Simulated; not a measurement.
## ZnSe (F-43m), an elastic constant from a strain scan

Computed with DFT r2SCAN, scalar-relativistic, plane waves, PAW. Settings: plane waves to 500 eV, k-mesh 8×8×8 (Γ-centred), Gaussian smearing 0.05 eV. No spin polarisation. Energies are free energies at this smearing, counted from the undisturbed cell; pressure is positive in compression.

The starting cell (relaxed at this level):

```yaml
crystal:
  lattice:
    - [0.00000, 2.83295, 2.83295]
    - [2.83295, 0.00000, 2.83295]
    - [2.83295, 2.83295, 0.00000]
  atoms:
    - { symbol: Zn, position: [0.00000, 0.00000, 0.00000] }
    - { symbol: Se, position: [0.75000, 0.75000, 0.75000] }
```

The cell is strained by ε times the Voigt pattern (0, 0, 0, 0, 0, 1) (xx, yy, zz, yz, xz, xy; engineering shear) with fractional coordinates fixed. The cell holds 2 atoms in V0 = 45.47 Å³. The stress column is τ = (1/V0) dE/dε, got from the stress tensor σ (compression positive) at each point as −det(1 + εP) σ : P(1 + εP)⁻¹, with P the pattern as a tensor.

```csv
ε,ΔE (meV/atom),τ (GPa)
-0.0350,5.173,-2.086
-0.0300,3.799,-1.786
-0.0250,2.638,-1.487
-0.0200,1.689,-1.189
-0.0150,0.951,-0.891
-0.0100,0.424,-0.594
-0.0050,0.107,-0.297
0.0000,0.000,0.000
0.0050,0.107,0.297
0.0100,0.424,0.594
0.0150,0.951,0.891
0.0200,1.689,1.189
0.0250,2.638,1.487
0.0300,3.799,1.786
0.0350,5.173,2.086
0.0400,?,?
```

Question: Which combination of elastic constants does this scan measure, and how large is it?

Answer: For small ε, τ = τ0 + Kε with K = pᵀCp, which for this pattern is C44 in the cubic axes. The parabola through τ at ε = -0.0050, 0 and 0.0050 has slope K = 59 GPa at zero. The energies per cell, E = NΔE, of the same two points give K = 2[E(ε₊)/ε₊ − E(ε₋)/ε₋]/[(ε₊ − ε₋)V0] = 61 GPa, in agreement. These are clamped-ion values.

Question: Predict the withheld row at ε = 0.0400 from the harmonic law, and compare.

Answer: ΔE = V0(τ0 ε + Kε²/2)/N = 6.743 meV/atom and τ = 2.38 GPa. The calculation gives 6.760 meV/atom and 2.39 GPa, a miss of 0.3 % of the harmonic energy, so the harmonic law still holds here.

Forces appear on the atoms along this scan, and letting them relax would lower the energy and soften the response.

Cost: 9 runs of about 2.9 core-minutes in all, on AMD EPYC 7R43 (Zen 3) (shared hosts).